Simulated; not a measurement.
**Nb2AlC: further runs on the relaxed cell**

The task here is to estimate one member of a computed series from the others.

Computed with an electronic-structure code (DFT PBE, scalar-relativistic, plane waves, PAW, unless a step's input says otherwise).

1 further run of the same task is left out (set aside as unsound or not needed).

## The structure to begin with

Symmetry: P6_3/mmc, No. 194, hexagonal system. Conventional cell: a = 3.118 Å, b = 3.118 Å, c = 13.938 Å, α = 90.00°, β = 90.00°, γ = 120.00°. Around Al (site symmetry -6m2) lie 6 Nb at 2.88 Å and 6 Al at 3.12 Å. Around Nb (site symmetry 3m) lie 3 C at 2.19 Å. Around C (site symmetry -3m) lie 6 Nb at 2.19 Å.

As a file:

```cif
data_structure
_symmetry_space_group_name_H-M 'P 1'
_symmetry_Int_Tables_number 1
_cell_length_a 3.1184
_cell_length_b 3.1184
_cell_length_c 13.9376
_cell_angle_alpha 90.000
_cell_angle_beta 90.000
_cell_angle_gamma 120.000
_cell_volume 117.38
loop_
_atom_site_label
_atom_site_type_symbol
_atom_site_fract_x
_atom_site_fract_y
_atom_site_fract_z
_atom_site_occupancy
Al1 Al 0.33333 0.66667 0.75000 1
Al2 Al 0.66667 0.33333 0.25000 1
Nb1 Nb 0.33333 0.66667 0.08898 1
Nb2 Nb 0.66667 0.33333 0.58898 1
Nb3 Nb 0.66667 0.33333 0.91102 1
Nb4 Nb 0.33333 0.66667 0.41102 1
C1 C 0.00000 0.00000 0.00000 1
C2 C 0.00000 0.00000 0.50000 1
```

It goes back to an entry of the Materials Project, which need not be the stable form.

It is the result of an earlier relaxation at this level (volume 14.67 Å³/atom; gap on the mesh: none (metal)).

Set-up of the first run:

Contents of input.yaml:

```yaml
crystal:
  lattice:
    - [3.1184250909, 0.0, 0.0]
    - [-1.5592125454, 2.7006353485, 0.0]
    - [0.0, 0.0, 13.9376198955]
  atoms:
    - { symbol: Al, position: [0.3333333333, 0.6666666667, 0.75] }
    - { symbol: Al, position: [0.6666666667, 0.3333333333, 0.25] }
    - { symbol: Nb, position: [0.3333333333, 0.6666666667, 0.0889836084] }
    - { symbol: Nb, position: [0.6666666667, 0.3333333333, 0.5889836084] }
    - { symbol: Nb, position: [0.6666666667, 0.3333333333, 0.9110163916] }
    - { symbol: Nb, position: [0.3333333333, 0.6666666667, 0.4110163916] }
    - { symbol: C, position: [0.0, 0.0, 0.0] }
    - { symbol: C, position: [0.0, 0.0, 0.5] }
basis:
  ecutwfc: 420
kpoints:
  mp_grid: { grid: [15, 15, 4] }
hamiltonian:
  xc: pbesol
scf:
  occupations: { method: gaussian, width: 0.1 }
output:
  forces: true
  stress: true
  eigenvalues: true
relax:
  adjacent_minimum: "off"
  f_tol: 0.005
  max_steps: 50
  cell: { stress_tol: 0.05 }
```

Run with:

```console
> dft run input.yaml --threads 2 --pin off --max-ram 5120MiB --backend cpu --events-out ev --progress --plain --runs-dir out
```

Among the steps run: The cell under PBEsol; The cell under PBE+D3(BJ); Relaxing with LDA; The cell under r2SCAN.

One of the session's tables, all rows but one given; the rest of the session is left out.

It belongs to the step «Relaxed cells side by side». 

| functional | a (Å) | b (Å) | c (Å) | volume (Å³/atom) |
| --- | --- | --- | --- | --- |
| PBE | 3.118 | 3.118 | 13.938 | 14.67 |
| PBEsol | ? | ? | ? | ? |
| PBE+D3(BJ) | 3.085 | 3.085 | 13.801 | 14.22 |
| LDA | 3.076 | 3.076 | 13.736 | 14.07 |
| r2SCAN | 3.103 | 3.103 | 13.946 | 14.54 |

Estimate the missing values for PBEsol.

The run gave: a (Å): 3.092; b (Å): 3.092; c (Å): 13.844; volume (Å³/atom): 14.32. In the column «a (Å)» it lies between PBE+D3(BJ) (3.085) and r2SCAN (3.103).

Wall-clock times with 8 atoms in the input, where recorded: PBEsol cell relaxation, 64 s; LDA cell relaxation, 65 s; PBE+D3(BJ) cell relaxation, 65 s; r2SCAN cell relaxation, 2.2 min. They ran on 2 threads of Arm Neoverse V1. The times give a sense of scale, and aren't a controlled comparison. The hosts were shared, so the times are rough. The program was a development build.
